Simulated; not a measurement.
**How the vibrations of AlNi change with volume**

Theory: DFT PBEsol, scalar-relativistic, plane waves, PAW. Cutoff 420 eV, 16×16×14 k-points (Γ-centred), Fermi-Dirac smearing of 0.15 eV. No spin polarisation. Phonons by linear response, acoustic sum rule imposed.

Relaxed structure:
```cif
data_structure
_symmetry_space_group_name_H-M 'P 1'
_symmetry_Int_Tables_number 1
_cell_length_a 2.8625
_cell_length_b 2.8625
_cell_length_c 2.8648
_cell_angle_alpha 90.000
_cell_angle_beta 90.000
_cell_angle_gamma 90.000
_cell_volume 23.47
loop_
_atom_site_label
_atom_site_type_symbol
_atom_site_fract_x
_atom_site_fract_y
_atom_site_fract_z
_atom_site_occupancy
Al1 Al 0.00000 0.00000 0.00000 1
Ni1 Ni 0.50000 0.50000 0.50000 1
```

In a metal, frequencies depend on the k mesh and the smearing, soft modes most. Spin polarisation was left out, and a magnetic state may lie lower.

Cells at 0.98 and 1.02 times the equilibrium volume were relaxed in shape and atoms as far as symmetry leaves them free; γ = −d ln ν / d ln V, modes matched by rank.

Question: Give the optical frequencies at Γ (cm⁻¹) at the three volumes and the mode Grüneisen parameters.

Answer:
| 0.98 V | V | 1.02 V | γ | degeneracy |
| --- | --- | --- | --- | --- |
| 314 | 302 | 290 | 1.98 | 3 |

Question: What pressures hold the two strained cells, and what bulk modulus follows?

Answer: 3.63 GPa at 0.98 V and -3.27 GPa at 1.02 V, so B = −dP/d ln V ≈ 173 GPa.

Wall times, where recorded: PBEsol fixed-volume relaxation (2 runs, 2 atoms), 8.1 to 8.4 s each on one thread of Intel Xeon 6975P-C (Granite Rapids); PBEsol phonon run (3 runs), 36 to 37 s each on one thread of Intel Xeon 6975P-C (Granite Rapids); PBEsol cell relaxation (2 atoms), 50 s on one thread of Arm Neoverse V1. The times give a sense of scale, and aren't a controlled comparison. The hosts were shared with other jobs. The program was a development build.
